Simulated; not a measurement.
A single-point run of the program (plane waves, PAW) on ZnCdSe2 (Pmm2) from a database structure, with the lines that name the functional removed. The cell was relaxed with r2SCAN and then strained (uniaxial +4.57 % along x, other directions held), with the atoms relaxed again with r2SCAN; k points keep the names of the unstrained zone.

```
CELL_PARAMETERS angstrom
4.33949 0.00000 0.00000
0.00000 4.14984 0.00000
0.00000 0.00000 5.95692
ATOMIC_POSITIONS crystal
Zn 0.50000 0.50000 0.50271
Cd 0.00000 0.00000 0.00434
Se 0.00000 0.50000 0.72299
Se 0.50000 0.00000 0.26997
```

```
Crystal: 4 atoms, lattice volume = 107.273 Å³
Basis set: ecut = 420 eV, 2073 PW (Γ)
Bands: 37, of which v1, the nominal top of the filled ones, is band 32 counted from 1 (31 counted from 0)
Symmetry: 4 space group operations
Space group: Pmm2 (ITA 25)
k-points: 27 of 64 (time reversal used)
[warm-up without exact exchange]
SCF 1 stopped early in 3 iterations: F = -22514.222928 eV  dr2 = 3.03e-5
[exact exchange on]
preconditioner: auto → none  [insulator: Δε(μ)=1.513 eV  ℏωp=21.5 eV]
SCF 2 stopped early in 7 iterations: F = -22521.198911 eV  dr2 = 2.23e-6
hybrid outer 1: dexx = +2.424e-2 eV, tail = 1.56e-4 eV
SCF 3 converged in 6 iterations: F = -22521.198807 eV  dr2 = 2.56e-10
hybrid outer 2: dexx = +1.873e-6 eV, tail = 7.41e-8 eV, Δε = 3.86e-3 eV, ΔF = 6.91e-3 eV/Å
SCF 4 converged in 2 iterations: F = -22521.198807 eV  dr2 = 3.77e-10
hybrid outer 3: dexx = +8.254e-10 eV, tail = 1.00e-9 eV, Δε = 1.65e-4 eV, ΔF = 6.24e-5 eV/Å
NSCF: frozen V_eff on 6 k-points
hybrid SCF converged: 3 outer / 15 inner (+3 warm-up)
Free energy (F): -22521.198807 eV
Fermi energy:    5.973917 eV
--- Per-component energies (eV) ---
  E_band       = -1487.296704
  E_kinetic    = 870.575364
  E_local      = -10975.565540
  E_nonlocal   = -538.731903
  E_hartree    = 5160.993838
  E_xc         = -415.839559
  E_vxc        = -372.517270
  E_exx        = -266.540779
  E_paw        = -9581.764382
  E_vpaw       = -259.961677
  E_ewald      = -6772.220994
  E_core_change = -2.103298
--- Forces (eV/Å), atoms counted from 1 ---
  atom   1  Zn      0.00000      0.00000      0.01028
  atom   2  Cd      0.00000      0.00000    -0.00763
  atom   3  Se      0.00000      0.00000      0.07938
  atom   4  Se      0.00000      0.00000    -0.08203
--- Stress (GPa, compression-positive) ---
       -3.087176       0.000000       0.000000
        0.000000      -0.415496       0.000000
        0.000000       0.000000      -1.515334
  P = ⅓ Tr σ = -1.6727 GPa (-16.727 kbar)
--- Band table (eV; the first three rows and the last of 27) ---
  k-point 0: bands = […, 1.4469, 3.6378, 4.0109, 5.7700, 5.7767, 5.9739, 7.5377, 9.7554, 10.4920, 12.5907, …]
  k-point 1: bands = […, 1.9426, 3.8699, 4.2210, 4.6246, 5.4002, 5.6582, 8.8082, 10.0007, 10.6530, 12.1347, …]
  k-point 2: bands = […, 3.0772, 3.1771, 4.3004, 4.5844, 4.8441, 5.1962, 10.0162, 10.4266, 10.9016, 11.1270, …]
  k-point 26: bands = […, 1.0803, 2.0987, 3.2851, 3.5192, 3.5388, 3.6023, 11.9412, 12.1135, 12.1749, 12.3773, …]
```

bands.tsv, columns around the gap (it counts bands from 0):
```tsv
# k_distance	band_27	band_28	band_29	band_30	band_31	band_32	band_33	band_34	band_35
# fermi_ev = 5.973917
# [0, 0, 0] at k_distance = 0.000000
# [0, 0.5, 0] at k_distance = 0.757039
# [0.5, 0.5, 0] at k_distance = 1.480993
# [0, 0, 0.5] at k_distance = 2.653747
# [0, 0.5, 0.5] at k_distance = 3.410786
# [0.5, 0.5, 0.5] at k_distance = 4.134740
# levels_relative_to = fermi_ev
0.000	-2.336	-1.963	-0.204	-0.197	0.000	1.564	3.781	4.518	6.617
0.757	-3.686	-2.451	-2.065	-1.298	-0.882	4.228	4.819	6.446	6.571
1.481	-4.240	-2.121	-2.072	-1.978	-1.874	3.838	3.933	4.217	4.800
2.654	-2.797	-1.674	-1.390	-1.130	-0.778	4.042	4.453	4.928	5.153
3.411	-4.646	-1.284	-0.884	-0.854	-0.830	2.992	3.204	6.957	7.141
4.135	-3.875	-2.689	-2.455	-2.435	-2.372	5.967	6.140	6.201	6.403
```
In order the rows are Γ, X, M, Z, R, A.

Problem. Which level of theory was used?
A. r2SCANh
B. PBE0
C. LC-ωPBE
D. HSE06

Solution. D. HSE06. The exchange loop and the term E_exx show exact exchange. The HSE06 gap is direct at Γ: 1.56 eV. Among hybrids the size of the gap and of E_exx follows the share and range of exact exchange. The stress of a hybrid is loosely converged here. Within one family of functionals the choice rests on the size of the gap and stress, not on a line of the log.

Run as `dft run input.yaml --threads 4 --pin off --max-ram 4608MiB --backend cpu --events-out ev --progress --plain --runs-dir out`. It took 5 min on 4 threads of Intel(R) Xeon(R) Processor @ 2.50GHz (Skylake/Cascade Lake) (shared host); peak host memory 2.9 GiB.

Calculated for a static, non-magnetic cell.

The runs are scalar-relativistic, without spin-orbit coupling.

The meshes of the hybrids are coarse, so their gaps aren't converged to the digits shown.
